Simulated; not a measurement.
## HgO: the effect of strain

HgO:

```
Hg O
1.0
    -3.17856    0.00000    0.00000
     0.00000    0.00000   -3.52600
     0.00000   -5.30496    0.00000
Hg O
2 2
Cartesian
  -1.4588 -2.1799 -1.9704
  -0.1305 -0.4726 -3.3186
  -1.6792 -5.2937 -0.9366
  -3.0887 -2.6638 -3.1536
```

The cell isn't the ideal one: a zone-boundary wave of random shape, sigma 0.25 Å.

Alike in all runs:

* Program: an electronic-structure code
* Task: relaxation of the atoms
* Functional: PBE
* Potentials or basis: built-in PAW
* Cutoff: 420 eV (not typed: the program's choice for these potentials)
* k mesh: 7 × 6 × 4
* Occupations: fermi-dirac, width 0.05 eV
* Spin: no spin polarisation
* Kind of strain: biaxial

Each run relaxes the cell or the atoms first.

Task: One run gave: pressure -8.1 GPa. Which strain did it use?
A. -0.04
B. 0.02
C. 0
D. 0.04
E. 0.01

Result: D.

```csv
strain,pressure (GPa)
-0.04,1.8
-0.02,-1.3
-0.01,-2.8
0,-4.0
0.01,-5.2
0.02,-6.2
0.04,-8.1
```

Caveats: the thresholds are loose for stress.

Time and hardware: 7 timed runs behind this (PBE relaxation; inputs of 4 atoms) took 56 to 90 s of wall time each (median 68 s), on 2 threads of Arm Neoverse V1. The hosts were shared, and the program was a development build.
